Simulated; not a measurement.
A run of the program is set up as follows.

File input.yaml:

```yaml
crystal:
  lattice:
    - [2.7789296501, 0.0, 0.0]
    - [0.0, 2.7789296501, 0.0]
    - [0.0, 0.0, 3.56]
  atoms:
    - { symbol: Rh, position: [0.5, 0.5, 0.5], spin: 0.6 }
    - { symbol: Mn, position: [0.0, 0.0, 0.0], spin: 4.0 }
hamiltonian:
  xc: lda
  pseudopotentials: { kind: paw }
magnetization:
  spin_polarized: true
kpoints:
  mp_grid: { grid: [7, 7, 6] }
scf:
  occupations: { method: fermi_dirac, width: 0.05 }
output:
  forces: true
  stress: true
elastic:
  mode: relaxed_ion
  stencil: two_point
```

Potentials or basis: built-in PAW.

Command:

```bash
$ dft run input.yaml --threads 2 --pin off --max-ram 5632MiB --backend cpu --events-out ev --progress --plain --runs-dir out
```

(1) What does it give for the Voigt bulk modulus?

(2) Estimate the net moment.

Answers

(1) 117 GPa.

(2) 3.05 μB per cell.

Caveat: the cell is more than 3 GPa from zero pressure, which shifts response properties; the elastic tensor has a negative eigenvalue, so either the cell is unstable as it stands or the mesh is too thin; so large a pressure means that the cell lies far from this level's equilibrium, or that cutoff or potentials fall short; the PAW data sets come from PBE, with cores solved anew for the run's functional, which leaves a small shift of forces and pressure.

Time and hardware: the LDA elastic-constant run behind this (2 atoms in its input) took 33 s on 2 threads of Arm Neoverse V1, with a peak memory of 0.43 GiB. The host was shared, and the program was a development build.
